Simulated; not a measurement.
What moves the pressure of ZnPd?

```
CELL_PARAMETERS angstrom
2.89914 0.00000 0.00000
0.00000 2.89914 0.00000
0.00000 0.00000 3.34600
ATOMIC_POSITIONS crystal
Zn 0.50000 0.50000 0.50000
Pd 0.00000 0.00000 0.00000
```

Atoms are numbered in the order listed.

The cell is COD entry 1538775, as deposited and not checked against the literature; nothing was relaxed.

Spin polarisation is left out, and whether a magnetic state lies lower isn't shown here.

Computed with an electronic-structure code, DFT, PBE, all-electron LAPW, scalar-relativistic.

Sampling and basis: a Γ-centred 14×14×12 k mesh, Fermi–Dirac smearing of 0.08 eV, basis error target 1 meV/atom, no spin polarisation.

In this reference run the pressure is 3.8 GPa (positive in compression). Each change below is made alone, on the same k mesh, with fractional coordinates held unless an atom is moved; x, y and z are the Cartesian axes.

Q: Order the changes by the shift of the pressure, most negative first.
A. functional pbesol
B. no relativity
C. functional lda
D. spin-orbit coupling on
E. volume scaled by 1.025
F. volume scaled by 0.975

A: C (-13.2 GPa), A (-7.9 GPa), E (-3.7 GPa), D (0.0 GPa), F (+4.3 GPa), B (+6.1 GPa).

Cost: 7 timed runs behind this (inputs of 2 atoms) took 32 s to 5 min of wall time each (median 36 s), on one thread (processor not recorded). The program was a development build.
